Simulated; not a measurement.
# TiClO (Pmmn): notebook, part 2 of 2

Earlier steps stand in the parts before.

## (4) Relaxation of cell and atoms, PBE+U

input.yaml

```yaml
crystal:
  lattice:
    - [3.38, 0.0, 0.0]
    - [0.0, 3.79, 0.0]
    - [0.0, 0.0, 8.03]
  atoms:
    - { symbol: Ti, position: [0.5, 0.0, 0.878] }
    - { symbol: Ti, position: [0.0, 0.5, 0.122] }
    - { symbol: Cl, position: [0.0, 0.0, 0.68] }
    - { symbol: Cl, position: [0.5, 0.5, 0.32] }
    - { symbol: O, position: [0.0, 0.0, 0.065] }
    - { symbol: O, position: [0.5, 0.5, 0.935] }
hamiltonian:
  xc: pbe
  pseudopotentials: { kind: paw }
  hubbard: { sites: [{ species: Ti, l: d, u_eff: 5.0 }] }
kpoints:
  mp_grid: { grid: [6, 5, 3] }
scf:
  occupations: { method: fermi_dirac, width: 0.05 }
output:
  forces: true
  stress: true
  eigenvalues: true
relax:
  f_tol: 0.01
  max_steps: 40
  cell: { stress_tol: 0.05 }
```

Potentials or basis: built-in PAW.

On the command line:

```console
> dft run input.yaml --threads 2 --pin off --max-ram 5632MiB --backend cpu --events-out ev --progress --plain --runs-dir out
```

What it wrote:

```text
Warning: RAYON_NUM_THREADS=2 ignored (pool sized by the plan → 2); use --threads N
Ti: projections on atomic orbitals take those of the free atom [Ne] 3s2 3p6 3d2 4s2, of charge +0.00 (hamiltonian.pseudopotentials.projection_atoms); the dataset's partial waves leave at most 4.1e-7 of an orbital's norm unspanned inside its sphere
Cl: projections on atomic orbitals take those of the free atom [Ne] 3s2 3p5, of charge +0.00 (hamiltonian.pseudopotentials.projection_atoms); the dataset's partial waves leave at most 2.1e-7 of an orbital's norm unspanned inside its sphere
O: projections on atomic orbitals take those of the free atom [He] 2s2 2p4, of charge +0.00 (hamiltonian.pseudopotentials.projection_atoms); the dataset's partial waves leave at most 1.9e-8 of an orbital's norm unspanned inside its sphere
Engine: dft, aarch64-unknown-linux-gnu
Pseudopotentials: kind: paw
Pseudopotential: Ti, paw, valence charge 12, recommended cutoff 420 eV (normal), Ti.paw
Pseudopotential: Cl, paw, valence charge 7, recommended cutoff 420 eV (normal), Cl.paw
Pseudopotential: O, paw, valence charge 6, recommended cutoff 420 eV (normal), O.paw
Functional definition: PBE
  parameter kappa = 0.804
  parameter beta = 0.06672455060314922
  exchange = pbe_x(kappa = kappa, mu = beta*pi^2/3)
  correlation = pbe_c(beta = beta)
[... 293 lines left out ...]
        0.000000       0.000000       0.034780
  P = ⅓ Tr σ = 0.0097 GPa (0.097 kbar)
--- Band table (eV; the first three rows and the last of 24) ---
  k-point 0: bands = ["-52.8658", "-52.8412", "-29.5427", "-29.4616", "-28.8574", "-28.8421", "-28.8101", "-28.7172", "-13.6663", "-12.6214", "-9.8427", "-9.8292", "-0.1256", "-0.0218", "0.4969", "1.2640", "1.4822", "2.4782", "2.5815", "2.6320", "2.7487", "2.8127", "3.2971", "3.6141", "5.3250", "5.4294", "7.8033", "8.4149", "8.6895", "8.8204", "8.9125"]
  k-point 1: bands = ["-52.8658", "-52.8412", "-29.5427", "-29.4616", "-28.8574", "-28.8421", "-28.8101", "-28.7172", "-13.6665", "-12.6214", "-9.8696", "-9.8023", "-0.1258", "-0.0828", "0.5481", "1.2642", "1.6427", "2.2920", "2.5786", "2.6289", "2.7620", "2.8020", "3.3101", "3.6040", "5.3125", "5.4662", "7.8033", "8.4149", "8.6427", "8.8076", "8.9261"]
  k-point 2: bands = ["-52.8619", "-52.8419", "-29.5569", "-29.4944", "-28.8521", "-28.8241", "-28.8139", "-28.7254", "-13.4602", "-12.5808", "-9.8084", "-9.7939", "-0.6510", "0.4235", "0.5106", "1.3178", "1.4878", "1.8889", "2.2112", "2.4161", "2.5318", "2.7199", "3.3249", "3.5216", "5.3968", "5.4076", "8.1551", "8.1692", "8.3125", "8.4695", "9.2300"]
  k-point 23: bands = ["-52.8363", "-52.8363", "-29.5474", "-29.5474", "-28.9911", "-28.9911", "-28.7412", "-28.7412", "-12.6167", "-12.6167", "-9.2158", "-9.2158", "-0.7064", "-0.7064", "0.6698", "0.6698", "0.9510", "0.9510", "1.7637", "1.7637", "1.9145", "1.9145", "2.7421", "2.7421", "7.0057", "7.0057", "7.9886", "7.9886", "8.3038", "8.3038", "9.5202"]
Occupation matrices written to <dir>
--- Relaxed structure (15 steps of the walk, 15 accepted, 4 SCFs on fresh bases) ---
  F+E_penalty+E_count = -8293.79609790 eV   max|allowed force component| = 5.805e-4 eV/Å   (the final SCF, on the basis selected at the relaxed cell)
  cell:  # Å, volume = 115.4085 Å³
    - [3.1780561076487084, 0.0, 0.0]
    - [0.0, 3.864809923055306, 0.0]
    - [0.0, 0.0, 9.396107039180867]
  atoms:
    - { symbol: Ti, position: [0.5, 1.4679786967469013e-90, 0.8905889351919204] }
    - { symbol: Ti, position: [-2.3741739945602018e-35, 0.5, 0.10941106480807962] }
    - { symbol: Cl, position: [-2.3741739945602018e-35, -7.339893483734509e-90, 0.6976143309994814] }
    - { symbol: Cl, position: [0.5, 0.5, 0.30238566900051866] }
    - { symbol: O, position: [9.021861179328767e-35, 1.4679786967469013e-90, 0.054958892373865934] }
    - { symbol: O, position: [0.5, 0.5, 0.945041107626134] }
```

Wall time 1.8 min (2 threads of Arm Neoverse N1, shared host); peak memory 0.48 GiB.

What came out:

* Free energy: -8293.7961 eV
* Relaxed volume: 19.23 Å³/atom
* Relaxed cell: a = 3.178 Å, b = 3.865 Å, c = 9.396 Å, α = 90.00°, β = 90.00°, γ = 90.00°
* Space group after relaxing (to 0.05 Å): Pmmn (No. 59)
* Energy gained by relaxing: 82.3 meV/atom
* Ionic steps: 19
* Pressure after relaxing: 0.0 GPa
* Band gap on the k mesh: none (metal or under the smearing width)

The path:
```
step  energy change (eV)  largest force (eV/Å)  volume (Å³)
   1              0.0000                1.8162       102.87
   2             -0.4091                0.3207       102.26
   3             -0.4471                0.1601       107.27
   4             -0.4529                0.0308       107.27
   5             -0.4535                0.0045       107.04
   6             -0.4535                0.0084       107.03
   7             -0.4771                0.0105       107.03
   8             -0.4820                0.0085       108.97
   9             -0.4806                0.0168       111.38
  10             -0.4802                0.0219       111.65
  11             -0.4800                0.0009       111.72
  12             -0.4911                0.0009       111.72
  13             -0.4905                0.0061       113.11
  14             -0.4893                0.0192       114.00
  15             -0.4891                0.0016       114.14
  16             -0.4934                0.0014       114.14
  17             -0.4924                0.0027       115.05
  18             -0.4919                0.0006       115.41
  19             -0.4938                0.0006       115.41
```

Final structure:
```
Ti Cl O
1.0
     3.17806    0.00000    0.00000
     0.00000    3.86481    0.00000
     0.00000    0.00000    9.39611
Ti Cl O
2 2 2
Direct
  0.50000 0.00000 0.89059
  0.00000 0.50000 0.10941
  0.00000 0.00000 0.69761
  0.50000 0.50000 0.30239
  0.00000 0.00000 0.05496
  0.50000 0.50000 0.94504
```

Levels at points of the mesh, in eV from the Fermi level:
| k point | band 21 | band 22 | band 23 | band 24 | band 25 | band 26 | band 27 | band 28 | band 29 | band 30 |
| --- | --- | --- | --- | --- | --- | --- | --- | --- | --- | --- |
| (0.00, 0.00, 0.00) | -3.49 | -3.42 | -2.94 | -2.62 | -0.91 | -0.81 | 1.57 | 2.18 | 2.45 | 2.58 |
| (-0.50, 0.00, 0.00) | -3.82 | -3.82 | -2.96 | -2.96 | 0.77 | 0.77 | 1.40 | 1.40 | 2.34 | 2.34 |

Eigenvalues of the final occupation matrices:
```
  site  spin  trace               eigenvalues
site 1     1   1.16  0.09 0.10 0.19 0.23 0.55
site 2     1   1.16  0.09 0.10 0.19 0.23 0.55
```

Caveat: the plane-wave basis is chosen anew once the cell has moved, so the energies of steps on either side of that aren't comparable; this functional lacks dispersion, which binds the layers, so the pressure and a relaxed spacing across them are unreliable; U without spin polarisation on a metal has little footing.

## (5) The runs side by side

```tsv
level	U	cell	target pressure (GPa)	hubbard projectors	double counting	gap on the mesh (eV)	pressure (GPa)	relaxed volume (Å³/atom)
LDA	-	relaxed to 5 GPa	5	-	-	none	5.0	-
PBE+U	Ti d U = 4 eV	relaxed	-	ortho-atomic (the default)	fll (the default)	none	0.0	19.09
PBE+U	Ti d U = 5 eV	relaxed	-	ortho-atomic (the default)	fll (the default)	none	0.0	19.23
```

Alike in all rows: task relaxation of cell and atoms; potentials or basis built-in PAW; no spin polarisation; k mesh 6 × 5 × 3; cutoff (eV) 420; smearing fermi-dirac 0.05 eV.

Caveats: the plane-wave basis is chosen anew once the cell has moved, so the energies of steps on either side of that aren't comparable; this functional lacks dispersion, which binds the layers, so the pressure and a relaxed spacing across them are unreliable (some runs); U without spin polarisation on a metal has little footing (some runs); the volume moved by over 15 % (some runs); semilocal functionals often make such compounds metallic where correlation or magnetic order opens a gap, which also shifts bond lengths (some runs); the PAW data sets come from PBE, with cores solved anew for the run's functional, which leaves a small shift of forces and pressure (some runs).

Absolute energies hang on the potentials; compare differences alone.
